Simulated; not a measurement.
**Gradients around a point defect in TiO2 with Zr replacing Ti**

Defect: Zr replacing Ti, neutral cell, 36 atoms; a supercell of TiO2 (rutile type, P4_2/mnm) built from a structure deposited in the COD, with the ions relaxed around the defect (PBE).

```cif
data_ZrTi11O24
_symmetry_space_group_name_H-M 'Pmmm'
_symmetry_Int_Tables_number 47
_cell_length_a 6.4944
_cell_length_b 6.4944
_cell_length_c 8.8722
_cell_angle_alpha 90.000
_cell_angle_beta 90.000
_cell_angle_gamma 90.000
loop_
_atom_site_label
_atom_site_type_symbol
_atom_site_symmetry_multiplicity
_atom_site_Wyckoff_symbol
_atom_site_fract_x
_atom_site_fract_y
_atom_site_fract_z
Zr Zr 1 a 0.0000 0.0000 0.0000
Ti2 Ti 2 q 0.0000 0.0000 0.3383
Ti4 Ti 1 f 0.5000 0.5000 0.0000
Ti5 Ti 2 t 0.5000 0.5000 0.3339
Ti7 Ti 2 s 0.5000 0.0000 0.1693
Ti8 Ti 1 d 0.5000 0.0000 0.5000
Ti10 Ti 2 r 0.0000 0.5000 0.1689
Ti11 Ti 1 g 0.0000 0.5000 0.5000
O13 O 2 i 0.3128 0.0000 0.0000
O14 O 4 w 0.3045 0.0000 0.3343
O16 O 2 k 0.8052 0.5000 0.0000
O17 O 4 x 0.8029 0.5000 0.3352
O19 O 4 v 0.5000 0.3043 0.1666
O20 O 2 p 0.5000 0.3040 0.5000
O22 O 4 u 0.0000 0.7981 0.1794
O23 O 2 n 0.0000 0.8031 0.5000
```

One atom of each set is listed.

Computed with an electronic-structure code: DFT, PBE, plane waves and PAW, scalar-relativistic, 420 eV cutoff, Γ-centred 3×3×2 k-points, Fermi–Dirac smearing 0.01 eV.

V_zz is the principal component of the electric field gradient with the largest magnitude, η = (V_xx − V_yy)/V_zz and C_Q = eQV_zz/h.

Moments used: Q(91Zr) = -176.0 mb; Q(17O) = -25.58 mb; Q(47Ti) = 302.0 mb.

The last gradient column comes from a run on the pure host: its own cell of 6 atoms at the same lattice, PBE, 7×7×11 k-points, ions relaxed with PBE. Small differences can come from the two k-meshes. Its pressure is 5 GPa.

Q: List the sites by distance from the defect with their parameters.

A: The run is not spin-polarised.

```tsv
site	atoms alike	distance (Å)	to the next image (Å)	V_zz (10²¹ V/m²)	η	C_Q (MHz)	V_zz (η) in the pure host
Zr	1	0.00	6.49	7.93	0.00	-33.7	Ti -1.99 (0.09)
O13	2	2.03	4.46	-1.46	0.77	0.901	2.39 (1.00)
O22	4	2.06	5.42	2.54	0.42	-1.57	2.39 (1.00)
Ti2	2	3.00	5.87	2.96	0.30	21.6	-1.99 (0.09)
O16	2	3.48	3.48	2.27	0.84	-1.40	2.39 (1.00)
O14	4	3.56	5.40	-2.41	0.95	1.49	2.39 (1.00)
Ti10	2	3.58	3.58	2.04	0.08	14.9	-1.99 (0.09)
Ti8	1	5.50	5.50	-2.06	0.28	-15.1	-1.99 (0.09)
O20	2	5.84	5.84	-2.56	0.94	1.59	2.39 (1.00)
```

The nearest sites are listed, then the nearest (where missing) and the farthest of each element, and those where the tensor moves most: 9 of 16 sites, with |V_zz| up to 2.93 on the others.

Against the pure host, among the host's own atoms, the gradient tensor moves most on O13 at 2.03 Å, by 2.23 along its most changed direction (V_zz from 2.39 to -1.46, now along another axis); on O20, the farthest listed (5.84 Å), it moves by 0.17. On O13, Ti2, O14, Ti10 and O20 the largest value lies along another axis than in the host, so the two V_zz can't be compared directly.

The impurity has 6 O at 2.03–2.06 Å.

The defect repeats with the cell of 36 atoms, so it feels its images. O16, Ti10, Ti8 and O20 lie about as near to a second image as to the first, so V_zz and η there (zeros too) aren't those beside a lone defect. The relaxation keeps the site symmetry mmm of the start, so the impurity can't leave its site; a start off the site could end lower. Without spin–orbit coupling (the program notes it for Zr) the gradients can shift by some per cent, and by up to a factor of two, as the program warns. The cell keeps the host's lattice, and with the defect in it the PBE pressure is 10 GPa. Where η is near 1 the sign of V_zz means little.

The relaxation (5 steps) took 3.1 min of wall time (3.1 min of CPU time) and 1 GiB at its peak, on 1 thread of Arm Neoverse V2 (aarch64; 8 cores open to the job, memory cap 3.0 GiB, no GPU), a shared host with a load of 0.7 a core.
